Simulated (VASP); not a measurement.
Ti3Nb: equation of state with PBEsol

Ti3Nb:

```
CELL_PARAMETERS angstrom
4.13343 0.00000 0.00000
0.00000 4.13343 0.00000
0.00000 0.00000 4.13343
ATOMIC_POSITIONS crystal
Nb 0.00000 0.00000 0.00000
Ti 0.50000 0.50000 0.00000
Ti 0.50000 0.00000 0.50000
Ti 0.00000 0.50000 0.50000
```

The cell comes from a database or a generator and needn't be the stable form of this composition.

```
Program             : VASP 6.6.1
Task                : equation of state
Functional          : PBEsol
Potentials or basis : VASP PAW PBE potentials, release 64 (Nb_sv, Ti_sv)
Cutoff              : 520 eV
k mesh              : 7 × 7 × 7
Occupations         : fermi-dirac, width 0.05 eV
Spin                : no spin polarisation
```

| Quantity | Value |
| --- | --- |
| Equilibrium volume | 16.91 Å³/atom |
| Bulk modulus | 129 GPa |
| Pressure derivative of the bulk modulus | 3.5 |

Energy against volume, from the lowest point:
```csv
volume (Å³/atom),energy (meV/atom)
16.596,2.31
16.949,0.00
17.302,3.54
17.655,12.42
18.008,26.15
18.361,44.28
18.715,66.46
```

All runs of the series together: 3.2 min on 1 thread of Intel(R) Xeon(R) 6975P-C (Granite Rapids) (shared host).

Caveat: the PAW data sets were made with another functional, which shifts forces and pressure a little.
